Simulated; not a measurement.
What does this script print? It uses the program's Python interface.

`tis.py`
```python
"""How the energy of TiS depends on the smearing."""

import dft as az
from pymatgen.core import Lattice, Structure
from pymatgen.io.ase import AseAtomsAdaptor

pmg_structure = Structure(
    Lattice([[3.267171, 0.0, 0.0], [-1.633585, 2.829453, 0.0], [0.0, 0.0, 3.217062]]),
    ["Ti", "S"],
    [
        [2 / 3, 1 / 3, 0.0],
        [0.0, 0.0, 0.5],
    ],
)
tis = az.Crystal.from_ase(AseAtomsAdaptor.get_atoms(pmg_structure))

base = (
    tis.calculation()
    .functional("pbe")
    .kpoints(density=3.8)
    .stress()
)

rows = []
for value in [0.5, 0.3, 0.2, 0.1]:
    report = base.occupations("cold", width=value).run(threads=1, pin="off").report
    rows.append((value, report["free_energy_ev"] / len(report["lattice"]["sites"]), report["n_iterations"], sum(report["stress_gpa"][i][i] for i in range(3)) / 3, report["n_kpoints"]))

print("  width (eV)   F/atom (eV)    iterations       P (GPa)      k-points")
for row in rows:
    print(f"{str(row[0]):>12s}  {row[1]:12.5f}  {row[2]:12d}  {row[3]:12.3f}  {row[4]:12d}")

# differences from the last row
for row in rows[:-1]:
    shift = 1000 * (row[1] - rows[-1][1])
    print(f"{row[0]}: {shift:+.2f} meV/atom" + ("  (within 5 meV)" if abs(shift) < 5 else ""))
```

`python tis.py` gives:
```text
DeckWarning: basis.ecutwfc = 420 eV, auto-derived from the records' recommended cutoffs: set by Ti (normal level)
  width (eV)   F/atom (eV)    iterations       P (GPa)      k-points
         0.5   -1702.33605             5         0.003            60
         0.3   -1702.34882             5         0.045            60
         0.2   -1702.35286             5         0.126            60
         0.1   -1702.35403             5         0.199            60
0.5: +17.98 meV/atom
0.3: +5.21 meV/atom
0.2: +1.17 meV/atom  (within 5 meV)
```
(Warnings from the package without file and line.)

Going from 0.1 to 0.5 eV changes F by +18.0 meV an atom. This scheme is built to cancel the term in the square of the width, but that needs a smooth density of states and a fine mesh, and here a sizeable shift remains. The pressure moves from 0.20 to 0.00 GPa.

Spin is left out of this run. The mesh is modest for a metal, so energies can be off by several to tens of meV an atom and pressures by half a GPa or more; differences at equal mesh fare better. The narrowest width needs the finest mesh, so the last row is no converged reference. Pressure is positive in compression. The structure comes from a database of computed cells and needn't be a stable or known phase. Cost: roughly 4 core-seconds.

(Lines on the test bed's own set-up are left out of the output.)
